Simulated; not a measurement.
**Band structure of P₂Ru**

```
CELL_PARAMETERS angstrom
5.11690 0.00000 0.00000
0.00000 5.89150 0.00000
0.00000 0.00000 2.87090
ATOMIC_POSITIONS crystal
P 0.16170 0.37270 0.00000
P 0.83830 0.62730 0.00000
P 0.66170 0.12730 0.50000
P 0.33830 0.87270 0.50000
Ru 0.00000 0.00000 0.00000
Ru 0.50000 0.50000 0.50000
```

Atom numbers follow the list: P1, P2, P3, P4, Ru5, Ru6.

The cell is COD entry 9009913, as deposited and not checked against the literature; nothing was relaxed.

Level of theory: DFT, PBE, all-electron LAPW, scalar-relativistic.

Settings: a Γ-centred 7×6×12 k mesh, Fermi–Dirac smearing of 0.05 eV, basis error target 1 meV/atom, no spin polarisation.

Points in fractions of the reciprocal vectors of this cell: Γ (0, 0, 0), X (0.5, 0, 0), S (0.5, 0.5, 0), Y (0, 0.5, 0), Z (0, 0, 0.5), U (0.5, 0, 0.5), R (0.5, 0.5, 0.5), T (0, 0.5, 0.5). The path joins them by straight lines in the order Γ–X–S–Y–Γ–Z–U–R–T; legs that retrace an earlier one aren't tabulated. Energies are in eV from the top of the valence band.

Problem. Is there a gap, and where are the band edges?

Solution. 0.49 eV, indirect from T (0, 0.5, 0.5) to the line Γ–Z (0, 0, 0.5).

Problem. List the levels between -5 and 5 eV at the symmetry points.

Solution. 
Γ: -4.96, -4.12, -3.73, -2.94, -2.89, -2.30, -2.06, -1.99, -1.21, -0.82, -0.54, -0.28, 1.59, 3.11, 3.47, 3.97, 4.74
X: -3.87 (×2), -3.31 (×2), -2.18 (×2), -1.58 (×2), -1.05 (×2), -0.53 (×2), 3.84 (×2), 3.89 (×2), 4.82 (×2)
S: -3.58 (×2), -3.42 (×2), -2.25 (×2), -2.13 (×2), -0.50 (×2), -0.41 (×2), 2.67 (×2), 4.14 (×2), 4.65 (×2)
Y: -4.68 (×2), -3.15 (×2), -1.99 (×2), -1.79 (×2), -0.63 (×2), -0.62 (×2), 2.79 (×2), 3.10 (×2), 3.81 (×2)
Z: -4.90 (×2), -3.78 (×2), -2.64 (×2), -2.53 (×2), -1.08 (×2), -0.90 (×2), 1.19 (×2), 3.08 (×2), 3.62 (×2), 4.44 (×2)
U: -4.53 (×2), -3.82 (×2), -2.17 (×2), -2.06 (×2), -1.23 (×2), 2.08 (×2), 3.33 (×2), 4.54 (×2)
R: -4.10 (×2), -3.55 (×2), -2.01 (×2), -1.52 (×2), -0.30 (×2), 1.58 (×2), 2.74 (×2), 4.84 (×2)
T: -4.83 (×2), -3.01 (×2), -2.57 (×2), -2.51 (×2), -1.94 (×2), 0.00 (×2), 1.37 (×2), 1.97 (×2), 3.92 (×2)

The run behind this (6 atoms in its input) took 4.2 min of wall time on 2 threads (processor not recorded). The program was a development build.
